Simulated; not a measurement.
The system is HgS.

```xyz
2
Lattice="0.0000 2.7908 2.7908 2.7908 0.0000 2.7908 2.7908 2.7908 0.0000" Properties=species:S:1:pos:R:3 pbc="T T T"
Hg    0.0000    0.0000    0.0000
S     2.7908    2.7908    2.7908
```

Measurements of this composition are mostly on another form, of space group No. 152.

A run of the program on this cell left the log below. Logs are shortened: lines on timing, memory, paths and dates and some standing lists are left out, and cuts for length are marked.

```text
Warning: RAYON_NUM_THREADS=1 ignored (pool sized by the plan → 1); use --threads N
LAPW: plane waves up to 7.294 Å⁻¹, error target 1.0e-3 eV per atom; S in spheres of 1.215 Å, 14 of its electrons in bands, Dirac shells []; Hg in spheres of 1.576 Å, 34 of its electrons in bands, Dirac shells [] (how accurate: hamiltonian.pseudopotentials.lapw.basis_error, Limitations)
Engine: dft, aarch64-unknown-linux-gnu
Pseudopotentials: kind: all_electron
Pseudopotential: Hg, LAPW, valence charge 34, lapw/all_electron/none/Hg, Schrödinger's equation, point nucleus
Pseudopotential: S, LAPW, valence charge 14, lapw/all_electron/none/S, Schrödinger's equation, point nucleus
Functional definition: PBEsol
  exchange = pbesol_x
  correlation = pbesol_c
Crystal: 2 atoms, lattice volume = 43.471 Å³
Basis set: ecut = 202.69618554626987 eV, 283 PW (Γ), exchange–correlation at level 2
Bands: 29, of which v1, the nominal top of the filled ones, is band 24 counted from 1 (23 counted from 0)
Symmetry: 48 space group operations
Space group: Fm-3m (ITA 225), of the structure as read, at distance tolerance 3.5e-5 Å
k-points: 29 of 512
Non-local potential: Hg, projectors of the file, none
Non-local potential: S, projectors of the file, none
Initial density: superposition of atomic densities (chi_scale 0.1, normalization cell, long waves kept (reshape's long-wave potential 0.00 eV rms))
Initial wavefunctions: plane waves of lowest kinetic energy (no species holds an atomic orbital)
Functional: x = pbesol(κ = 0.804, μ = 0.12345679012345678), c = pbesol(β = 0.046)
iter 1 solved again at ethr=2.68e-3 eV; its pass at ethr=1.00e-1 eV (dr2=1.29e0 eV) is discarded
SCF iter   1: F=—  HF=-511733.751143 eV  |F-HF|=—  |Δ(HF+E_count)|=         —  Δρ=3.81e-2  dr2=1.29e0  ethr=2.68e-3  ⟨swp⟩=2.0  Hψ=5273  notcnv=0
preconditioner: auto → none  [insulator: Δε(μ)=1.478 eV  Ē_g=12.924 eV  σ=0.050 eV  W_gap=1.00  n_scr=14 (ndim 8)  ℏωp=23.9 eV  f_vac=0.050  D(μ)=0.00/eV (n_scr^D=0)  ε∞_Penn≈4.4]
iter 2 solved again at ethr=3.96e-5 eV; its pass at ethr=2.68e-3 eV (dr2=1.90e-2 eV) is discarded
SCF iter   2: F=—  HF=-511733.246285 eV  |F-HF|=—  |Δ(HF+E_count)|=   5.05e-1  Δρ=7.89e-3  dr2=1.91e-2  ethr=3.96e-5  ⟨swp⟩=2.0  Hψ=4419  notcnv=0
SCF iter   3: F=—  HF=-511733.197927 eV  |F-HF|=—  |Δ(HF+E_count)|=         —  Δρ=4.37e-3  dr2=1.09e-2  ethr=3.96e-5  ⟨swp⟩=2.9  Hψ=2634  notcnv=0
the basis was enlarged: its passes take 38.5 KiB over the memory plan, 1 of 1 planned eigensolver slots
SCF iter   4: F=—  HF=-511733.196135 eV  |F-HF|=—  |Δ(HF+E_count)|=   1.79e-3  Δρ=9.92e-4  dr2=5.32e-4  ethr=2.27e-5  ⟨swp⟩=2.0  Hψ=2439  notcnv=0
SCF iter   5: F=—  HF=-511733.195633 eV  |F-HF|=—  |Δ(HF+E_count)|=   5.02e-4  Δρ=1.76e-4  dr2=7.29e-6  ethr=1.11e-6  ⟨swp⟩=2.0  Hψ=2438  notcnv=0
SCF iter   6: F=—  HF=-511733.195638 eV  |F-HF|=—  |Δ(HF+E_count)|=   5.11e-6  Δρ=2.82e-5  dr2=2.61e-7  ethr=1.52e-8  ⟨swp⟩=2.3  Hψ=2447  notcnv=0
SCF iter   7: F=-511733.195639 eV  HF=-511733.195639 eV  |F-HF|=3.26e-9  |Δ(HF+E_count)|=   2.98e-7  Δρ=2.16e-6  dr2=1.27e-9  ethr=5.44e-10  ⟨swp⟩=2.5  Hψ=2464  notcnv=0
SCF 1 converged in 7 iterations: F = -511733.195639 eV  dr2 = 1.27e-9
NSCF: frozen V_eff on 57 k-points
SCF converged after 7 iterations
Free energy (F): -511733.195639 eV
Harris-Foulkes:  -511733.195639 eV  (|F-HF|=3.26e-9)
Internal energy: -511733.195629 eV  (E = F + TS)
E sigma→0 (E₀):  -511733.195634 eV
Entropy (-TS):   -0.000010 eV (-0.005 meV/atom)
Fermi energy:    13.164011 eV
--- Per-component energies (eV) ---
  E_band       = -2821.491992
  E_kinetic    = 511584.938169
  E_xc         = -10053.372229
  E_electrostatic = -1013264.761568  (all electrons and nuclei)
  E_smearing   = -0.000010  (= −TS)
  E_closure    = 0.000000  (closes the sum)
  E_atoms      = -511726.241955  (free atoms, spherical and without spin; not in F)
  Σ components = -511733.195639   (vs F -511733.195639, Δ=0.00e0)
  Basis errors (estimates in eV, not in F): energy 3.7e-4 per atom: plane waves 3.2e-4 (1.8e-4 summed), levels above the bands 2.5e-86, relativity 0.0e0, radial functions 4.9e-5, core shells 1.7e-7; eigenvalues (radial functions only) 7.7e-6; not estimated: angular momenta, meshes, grids; target (lapw.basis_error) 1.0e-3; muffin-tin radii S 1.215 Å, Hg 1.576 Å
--- Forces (eV/Å), atoms counted from 1 ---
  atom   1  Hg    -0.00000000     0.00000000    -0.00000000
  atom   2  S      0.00000000    -0.00000000    -0.00000000
  max |Σ_I F_I| component: 2.09e-30 eV/Å
--- Stress (GPa, compression-positive) ---
        0.984685      -0.000000       0.000000
       -0.000000       0.984685       0.000000
        0.000000       0.000000       0.984685
  P = ⅓ Tr σ = 0.9847 GPa (9.847 kbar)
--- Band table (eV; the first three rows and the last of 29) ---
  k-point 0: bands = ["-190.1248", "-136.4440", "-136.4440", "-136.4440", "-94.2468", "-94.2410", "-94.2410", "-94.2410", "-94.2363", "-94.2363", "-94.2363", "-75.7985", "-44.2013", "-44.2013", "-44.2013", "0.0913", "4.8132", "4.8132", "4.8132", "4.8265", "4.8265", "11.7214", "11.7214", "11.7214", "13.6512", "21.7562", "21.7562", "21.7562", "22.7676"]
  k-point 1: bands = ["-190.1248", "-136.4440", "-136.4440", "-136.4440", "-94.2468", "-94.2410", "-94.2410", "-94.2410", "-94.2363", "-94.2363", "-94.2363", "-75.7985", "-44.2018", "-44.2014", "-44.2014", "0.2153", "4.7674", "4.7674", "4.7959", "4.8528", "4.8528", "10.7286", "11.8544", "11.8544", "14.6816", "20.4030", "21.4319", "21.4319", "22.9261"]
  k-point 2: bands = ["-190.1248", "-136.4440", "-136.4440", "-136.4440", "-94.2468", "-94.2410", "-94.2410", "-94.2410", "-94.2363", "-94.2363", "-94.2363", "-75.7984", "-44.2030", "-44.2016", "-44.2016", "0.5451", "4.6362", "4.6362", "4.7342", "4.9448", "4.9448", "9.3963", "12.1887", "12.1887", "15.8584", "19.3274", "20.0593", "20.0593", "23.2117"]
  k-point 28: bands = ["-190.1248", "-136.4440", "-136.4440", "-136.4440", "-94.2468", "-94.2410", "-94.2410", "-94.2410", "-94.2363", "-94.2363", "-94.2363", "-75.7983", "-44.2036", "-44.2036", "-44.2027", "0.8888", "4.6701", "4.8236", "4.8236", "5.1645", "5.7963", "9.4807", "9.4807", "10.0844", "16.4650", "19.2601", "19.8186", "19.8186", "25.1103"]
```

Q: What input gives this log?

A: Band structure with PBEsol, no spin polarisation. The files as run (others can give the same):

input.yaml
```yaml
crystal:
  lattice:
    - [0.0, 2.790765, 2.790765]
    - [2.790765, 0.0, 2.790765]
    - [2.790765, 2.790765, 0.0]
  atoms:
    - { symbol: Hg, position: [0.0, 0.0, 0.0] }
    - { symbol: S, position: [0.5, 0.5, 0.5] }
kpoints:
  mp_grid: { grid: [8, 8, 8] }
  band_path:
    path:
      - [0.0, 0.0, 0.0]
      - [0.5, 0.0, 0.5]
      - [0.5, 0.25, 0.75]
      - [0.375, 0.375, 0.75]
      - [0.0, 0.0, 0.0]
      - [0.5, 0.5, 0.5]
      - [0.625, 0.25, 0.625]
      - [0.5, 0.25, 0.75]
    npoints: 8
scf:
  occupations: { method: fermi_dirac, width: 0.05 }
hamiltonian:
  xc: pbesol
  pseudopotentials:
    kind: all_electron
    lapw: { basis_error: 0.001 }
    relativity: none
output:
  forces: true
  stress: true
  eigenvalues: true
```

Potentials or basis: all-electron LAPW, non-relativistic.
The run is started by
```sh
$ dft run input.yaml --threads 1 --pin off --max-ram 3072MiB --backend cpu --events-out ev --progress --plain --runs-dir out
```

Caveat: relativity is left out, which matters for the heavier elements; spin-orbit coupling is left out, which moves the levels of the heavy elements.

Timing: the PBEsol band structure behind this (2 atoms in its input) took 10 s of wall time on one thread of Arm Neoverse V1, with a peak memory of 0.28 GiB. The host was shared, and the program was a development build.
